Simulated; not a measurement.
Crystal: BaTiO3.

```xyz
5
Lattice="3.9998 0.0000 0.0000 0.0000 3.9998 0.0000 0.0000 0.0000 4.0180" Properties=species:S:1:pos:R:3 pbc="T T T"
Ba    0.0000    0.0000    0.0000
Ti    1.9999    1.9999    1.9688
O     0.0000    1.9999    2.0773
O     1.9999    0.0000    2.0773
O     1.9999    1.9999    0.0763
```

Base run:

| Property | Result |
| --- | --- |
| Program | unnamed code |
| Functional | LDA |
| Potentials or basis | all-electron LAPW, scalar-relativistic |
| Cutoff | 400 eV |
| Density cutoff | 1600 eV |
| Basis error allowed | 0.002 eV/atom |
| k mesh | 7 × 7 × 7 |
| Occupations | fermi-dirac, width 0.05 eV |
| Spin | no spin polarisation |

Its results: band gap on the k mesh 1.84 eV, indirect (least direct gap 2.00 eV); pressure -8.5 GPa; largest force 0.415 eV/Å.

**Question.** The run is repeated on the same cell with these changes: functional from LDA to r2SCAN. What comes out?

**Answer.** Band gap on the k mesh 2.28 eV, indirect (least direct gap 2.44 eV); pressure -0.8 GPa; largest force 0.396 eV/Å.

r2SCAN gives the wider gap, since meta-GGAs in the generalised Kohn-Sham scheme recover part of the derivative discontinuity.

Caveats: spin-orbit coupling is left out, which moves the levels of the heavy elements; the mesh misses the band edges, which the band path finds closer together.

Not every run made on this cell is shown here.

Wall time of the runs with 5 atoms in the input: LDA band structure, 16 s; r2SCAN band structure, 20 s. They ran on 4 threads of Intel Xeon 6975P-C (Granite Rapids). The times give a sense of scale, and aren't a controlled comparison. The hosts were shared, so the times are rough. The program was a development build.
